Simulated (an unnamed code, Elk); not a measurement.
Do Elk and the unnamed code agree on BeTe (F-43m)?

```
CELL_PARAMETERS angstrom
0.00000 2.77000 2.77000
2.77000 0.00000 2.77000
2.77000 2.77000 0.00000
ATOMIC_POSITIONS crystal
Be 0.00000 0.00000 0.00000
Te 0.75000 0.75000 0.75000
```

Cell and positions are as listed in the database, not relaxed. Both programs use LDA, scalar-relativistic bands, a 8×8×8 mesh for the density and a 16×16×16 mesh for the levels. Elk 11.2.3 with local patches: APW+lo, RKmax 7.5, extra and conduction local orbitals on the fine mesh. The unnamed code: LAPW with a basis error target of 1 meV/atom.

(1) Elk gives a gap of 1.770 eV and a least direct gap of 3.578 eV on the mesh. What does the unnamed code give?

(2) How do the interband spectra along x compare, as means of ε₂ over windows of 3 eV (independent particles; Gaussian lines of σ = 0.15 eV in the unnamed code, Lorentzian lines of half width 0.11 eV in Elk)?

(3) How do the band masses at Γ compare (mₑ, negative for holes; Cartesian directions; Elk from fits to levels on short lines; the unnamed code from band slopes)?

Answers

(1) 1.770 and 3.579 eV: differences of 0 and 1 meV.

(2) 

```tsv
window (eV)	Elk	unnamed code	unnamed code/Elk
3 to 6	12.51	13.13	1.05
6 to 9	5.70	5.64	0.99
9 to 12	1.50	1.44	0.96
12 to 15	0.67	0.64	0.96
15 to 18	0.33	0.32	0.96
18 to 21	0.17	0.16	0.94
21 to 24	0.12	0.11	0.95
24 to 27	0.06	0.06	–
```

Lorentzian tails move some weight between windows, most of all next to a gap or a strong peak.

(3) 

| side | direction | branch from the edge | Elk | unnamed code |
| --- | --- | --- | --- | --- |
| valence | 100 | 2 | -0.326 | -0.321 |
| valence | 100 | 1 | -0.326 | -0.321 |
| valence | 110 | 3 | -0.132 | -0.131 |
| valence | 110 | 2 | -0.321 | -0.321 |
| valence | 111 | 3 | -0.118 | -0.117 |

Further branches (4) aren't compared: Elk's levels there step or bend so that two fits differ by over 2.5 %, or its lines don't pass them; those are likely the poorer matches.

Keep in mind: no spin-orbit coupling on heavy atoms; semilocal gaps are low, and what follows the gap (onsets, screening, light masses) shifts with it; the listed cell is idealised, measured hot or off later refinements; without spin-orbit coupling, bands that meet at the valence top are not the light and heavy holes of experiment.

Timing (inputs of 2 atoms), wall time on one thread of Arm Neoverse V1: LDA band structure in the unnamed code, 2 min. The hosts were shared, so the times are rough. The unnamed code was a development build.
